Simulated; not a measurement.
# CaPd: levels with and without spin–orbit coupling

```
Ca Pd
1.0
     3.50569    0.00000    0.00000
     0.00000    3.50569    0.00000
     0.00000    0.00000    3.50569
Ca Pd
1 1
Cartesian
  0.0000 0.0000 0.0000
  1.7528 1.7528 1.7528
```

Atoms are numbered in the order listed.

Structure from Materials Project entry mp-213 (possibly hypothetical), not relaxed further.

Spin polarisation is left out, and whether a magnetic state lies lower isn't shown here.

Methods: DFT, PBEsol, all-electron LAPW, scalar-relativistic; DFT, PBEsol, all-electron LAPW, Dirac equation with spin-orbit coupling.

Settings: a Γ-centred 12×12×12 k mesh, Fermi–Dirac smearing of 0.05 eV, basis error target 0.25 meV/atom, no spin polarisation.

Levels between -4 and 3 eV, each run counted from its own valence-band top where it has a gap, else its Fermi level. Scalar levels are listed once for both spins; with the coupling every spinor state is counted. Levels near the edges of the range can cross them.

**Question.** At Γ (0.000, 0.000, 0.000) the scalar-relativistic levels are -3.30 (×2), -1.94 (×3). What are they with spin–orbit coupling?

**Answer.** -3.33 (×4), -2.02 (×4), -1.76 (×2).

**Question.** At X (0.000, 0.500, 0.000) the scalar-relativistic levels are -3.18, -2.86, -2.19 (×2), -1.80, -1.60, -0.32, 2.31. What are they with spin–orbit coupling?

**Answer.** -3.21 (×2), -2.92 (×2), -2.28 (×2), -2.12 (×2), -1.74 (×2), -1.60 (×2), -0.30 (×2), 2.32 (×2).

**Question.** At M (0.500, 0.500, 0.000) the scalar-relativistic levels are -3.34, -3.28, -2.47 (×2), -1.37, 0.24, 1.47 (×2). What are they with spin–orbit coupling?

**Answer.** -3.37 (×2), -3.32 (×2), -2.53 (×2), -2.39 (×2), -1.36 (×2), 0.24 (×2), 1.39 (×2), 1.54 (×2).

Of two timed runs behind this (inputs of 2 atoms), the shorter took 30 s of wall time and the longer 4.8 min, on one thread of Arm Neoverse V1 (where recorded). Some hosts were shared, and the program was a development build.
